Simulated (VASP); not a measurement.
Runs of VASP 6.6.1 on C3N4. The structure is cubic, space group P-43m (No. 215). The conventional cell has a = 3.457 Å, b = 3.457 Å, c = 3.457 Å, α = 90.00°, β = 90.00°, γ = 90.00°. N (site symmetry 3m) has 3 C at 1.49 Å as nearest neighbours. Around C (site symmetry -42m) lie 4 N at 1.49 Å. The cell comes from a database or a generator and needn't be the stable form of this composition.

```csv
task,level,potentials or basis,cell,cutoff (eV),smearing,optimiser,gap on the mesh (eV),pressure (GPa),largest force (eV/Å)
density of states,rSCAN+D4,"VASP PAW PBE potentials, release 64 (N, C)",as given,520,gaussian 0.05 eV,-,(c),-9.9,0.16
single point,PBE,"VASP PAW PBE potentials, release 64 (N, C)",as given,520,gaussian 0.02 eV,-,2.50,(b),-
optical spectrum,PBE+rVV10,"VASP PAW PBE potentials, release 64 (N_s, C_s)",as given,400,gaussian 0.01 eV,-,2.44,0.5,0.08
dielectric tensor,PBEsol+rVV10,"VASP PAW PBE potentials, release 64 (N, C)",volume scaled by 0.96,520,tetrahedron,-,2.44,-,-
relaxation of cell and atoms,PBEsol,"VASP PAW PBE potentials, release 64 (N, C)",relaxed from: volume scaled by 1.15,600,fermi-dirac 0.05 eV,BFGS,(a),0.1,0.01
single point,LDA,"VASP PAW LDA potentials, release 64 (N, C)","atoms moved at random, drawn with an rms of 0.15 Å",520,gaussian 0.05 eV,-,0.80,-1.5,8.39
```

Alike in all rows: no spin polarisation; k mesh 8 × 8 × 8.

Problem. Estimate the missing entries.

Solution. (a) 2.42; (b) -0.2; (c) 2.91.

Caveats: the PAW data sets were made with another functional, which shifts forces and pressure a little (some runs); spectra need much finer meshes, so this one isn't converged (some runs); independent-particle spectra lack excitons (some runs).

A k mesh can miss the band edges.

Cost: 6 timed runs behind this (inputs of 7 atoms) needed 20 s to 7.2 min of wall time each (median 2.1 min), on one MPI rank of Intel Xeon 6975P-C (Granite Rapids). For example: PBE single point, 20 s; LDA single point, 2.6 min; PBEsol cell relaxation, 3 min. This isn't a like-for-like benchmark. The hosts were shared with other jobs.
